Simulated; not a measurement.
# TiAl: the effect of functional

The system is TiAl.

```
Ti Al
1.0
     2.92350    0.00000    0.00000
    -1.46175    2.53182    0.00000
     0.00000    0.00000    4.76983
Ti Al
1 1
Direct
  0.00000 0.00000 0.00000
  0.33333 0.66667 0.50000
```

The cell comes from a database or a generator and needn't be the stable form of this composition.

The cell isn't the ideal one: volume scaled by 1.06.

Alike in all runs:

- Program: an electronic-structure code
- Task: single point
- Potentials or basis: all-electron LAPW, scalar-relativistic
- Cutoff: 216 eV (chosen from the basis error)
- Basis error allowed: 0.001 eV/atom
- k mesh: 11 × 11 × 6
- Occupations: fermi-dirac, width 0.05 eV
- Spin: no spin polarisation

| functional | pressure (GPa) |
| --- | --- |
| LDA | -10.9 |
| PBEsol | ? |
| r2SCAN | -6.8 |

Q: What does the run with functional PBEsol give?

A: Pressure -8.1 GPa.

Wall time of the runs with 2 atoms in the input: LDA single point, 11 s; PBEsol single point, 15 s; r2SCAN single point, 20 s. They ran on one thread of Intel Xeon at 2.7 GHz. This isn't a like-for-like benchmark. The hosts were shared, so the times are rough. The program was a development build.
